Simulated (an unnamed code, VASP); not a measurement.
This is a calculation of Si2Ru for the unnamed code.

File input.yaml:

```yaml
crystal:
  lattice:
    - [2.9364716736, 0.0, 0.0]
    - [0.0, 2.9364716736, 0.0]
    - [0.0, 0.0, 5.3829653466]
  atoms:
    - { symbol: Ru, position: [0.0, 0.0, 0.0] }
    - { symbol: Si, position: [0.5, 0.5, 0.279487] }
    - { symbol: Si, position: [0.5, 0.5, 0.720513] }
hamiltonian:
  xc: r2scan
  pseudopotentials: { kind: paw }
kpoints:
  mp_grid: { grid: [9, 9, 5] }
scf:
  occupations: { method: fermi_dirac, width: 0.05 }
output:
  forces: true
  stress: true
  eigenvalues: true
```

Potentials or basis: unnamed-code PAW.

Run with:

```sh
$ dft run input.yaml --threads 1 --pin off --max-ram 3584MiB --backend cpu --events-out ev --progress --plain --runs-dir out
```

Problem. Translate it to VASP 6.6.1. Potentials there: VASP PAW PBE potentials, release 64 (Ru_pv, Si).

Solution. As run (the cutoff follows the program's own potentials):

INCAR

```
SYSTEM = Si2Ru
PREC = Accurate
ENCUT = 520
EDIFF = 1E-7
ISMEAR = -1
SIGMA = 0.05
LREAL = .False.
LASPH = .True.
NELM = 80
ALGO = Normal
ISIF = 2
LWAVE = .False.
LCHARG = .False.
METAGGA = R2SCAN
LMIXTAU = .True.
```

KPOINTS

```
Automatic mesh
0
Gamma
  9 9 5
  0 0 0
```

The input POSCAR:

```
Si2Ru
1.0
    2.9364716736      0.0000000000      0.0000000000
    0.0000000000      2.9364716736      0.0000000000
    0.0000000000      0.0000000000      5.3829653466
Ru Si
1 2
Direct
    0.0000000000      0.0000000000      0.0000000000
    0.5000000000      0.5000000000      0.2794870000
    0.5000000000      0.5000000000      0.7205130000
```

Potentials or basis: VASP PAW PBE potentials, release 64 (Ru_pv, Si).

The run is started by

```console
$ cat potpaw_PBE.64/Ru_pv/POTCAR potpaw_PBE.64/Si/POTCAR > POTCAR
$ mpirun -np 1 vasp_std > vasp.out
```

Both were run:

|  | VASP | unnamed code | unnamed code less VASP |
| --- | --- | --- | --- |
| gap on the k mesh at the Fermi level (eV) | none | none | - |
| pressure (GPa) | -13.4 | -13.6 | -0.22 |
| largest component of the traceless stress (GPa) | 1.46 | 1.29 | -0.173 |
| rms of the force components (eV/Å) | 0.253 | 0.270 | +0.0165 |

Atom by atom the forces differ by 0.016 eV/Å (rms over components). A gap of «none» marks a metal or a gap that the smearing closes. The two sets of potentials don't hold the same shells in valence.

Caveats: the PAW data sets were made with another functional, which shifts forces and pressure a little (VASP); the PAW data sets come from PBE, with cores solved anew for the run's functional, which leaves a small shift of forces and pressure (unnamed code).

Run times:

|  | unnamed code | VASP |
| --- | --- | --- |
| wall time | 3.2 s | not given |
| run on | 1 thread | 1 core |
| processor | Intel Xeon at 2.3 GHz | Intel Xeon Platinum 8488C (Sapphire Rapids) |
| launch command | `dft run input.yaml --threads 1 --pin off --max-ram 3584MiB --backend cpu --events-out ev --progress --plain --runs-dir out` | `mpirun -np 1 vasp_std > vasp.out` |

Each run was timed once on a host shared with other jobs, which can slow it. A time includes anything else that the run computed. The unnamed code was a development build. These times show the scale of the cost.
